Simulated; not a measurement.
Relaxed (101̅) slab cut from NiO₂ (space group C2/m (No. 12)); the slab's formula is NiO2, its outer planes NiO2 (top) and NiO2 (bottom):

```
CELL_PARAMETERS angstrom
2.81364 0.00000 0.00000
0.00000 5.54466 0.00000
0.00000 0.00000 25.05019
ATOMIC_POSITIONS crystal
O 0.00000 0.04276 0.29205
Ni 0.50000 0.23426 0.30605
O 0.00000 0.46183 0.30877
O 0.50000 0.28420 0.38001
Ni 0.00000 0.50799 0.38343
O 0.50000 0.73179 0.38657
O 0.00000 0.55010 0.45805
Ni 0.50000 0.77350 0.46105
O 0.00000 0.99722 0.46441
O 0.50000 0.81438 0.53559
Ni 0.00000 0.03811 0.53895
O 0.50000 0.26151 0.54195
O 0.00000 0.07981 0.61343
Ni 0.50000 0.30361 0.61657
O 0.00000 0.52740 0.61999
O 0.50000 0.34977 0.69123
Ni 0.00000 0.57734 0.69395
O 0.50000 0.76884 0.70795
```

Method: DFT PBE+D3(BJ), scalar-relativistic, plane waves, PAW. Settings: cutoff 420 eV, Γ-centred mesh 9×5×1 on the computed 18-atom cell, Gaussian smearing of 0.05 eV; no spin polarisation. The cell repeats along c with a dipole correction in the vacuum.

The potential is the smooth part; its values at the atoms depend on the PAW datasets.

(1) How does the plane-averaged electrostatic potential energy of an electron run along c, counted from the top of the valence band?

Results:

(1) z (Å), V (eV) and a bar:
```
     2.51       6.88 ##############################
     2.78       6.88 ##############################
     3.06       6.88 ##############################
     3.34       6.88 ##############################
     3.62       6.88 ##############################
     3.90       6.88 ##############################
     4.18       6.88 ##############################
     4.45       6.88 ##############################
     4.73       6.87 ##############################
     5.01       6.87 ##############################
     5.29       6.86 ##############################
     5.57       6.83 ##############################
     5.85       6.75 ##############################
     6.12       6.56 #############################
     6.40       6.07 #############################
     6.68       4.60 ##########################
     6.96       0.45 ###################
     7.24      -5.62 #########
     7.52      -9.64 ##
     7.79      -8.74 ####
     8.07      -3.83 ############
     8.35       1.24 ####################
     8.63       3.13 ########################
     8.91       0.94 ####################
     9.19      -5.52 #########
     9.46     -10.88
     9.74     -10.92
    10.02      -5.58 #########
    10.30       0.83 ####################
    10.58       2.95 #######################
    10.86       0.90 ####################
    11.13      -5.50 #########
    11.41     -10.87
    11.69     -10.88
    11.97      -5.52 #########
    12.25       0.94 ####################
    12.53       3.04 ########################
    12.80       0.94 ####################
    13.08      -5.52 #########
    13.36     -10.88
    13.64     -10.87
    13.92      -5.50 #########
    14.20       0.90 ####################
    14.47       2.95 #######################
    14.75       0.83 ####################
    15.03      -5.58 #########
    15.31     -10.92
    15.59     -10.88
    15.87      -5.52 #########
    16.14       0.94 ####################
    16.42       3.13 ########################
    16.70       1.24 ####################
    16.98      -3.83 ############
    17.26      -8.74 ####
    17.54      -9.64 ##
    17.81      -5.62 #########
    18.09       0.45 ###################
    18.37       4.60 ##########################
    18.65       6.07 #############################
    18.93       6.56 #############################
    19.21       6.75 ##############################
    19.48       6.83 ##############################
    19.76       6.86 ##############################
    20.04       6.87 ##############################
    20.32       6.87 ##############################
    20.60       6.88 ##############################
    20.88       6.88 ##############################
    21.15       6.88 ##############################
    21.43       6.88 ##############################
    21.71       6.88 ##############################
    21.99       6.88 ##############################
    22.27       6.88 ##############################
    22.55       6.88 ##############################
```

The vacuum level lies 6.88 eV above the top of the valence band.

Cost: 1 run of about 6 core-minutes, on Intel Xeon 6975P-C (Granite Rapids) (shared hosts).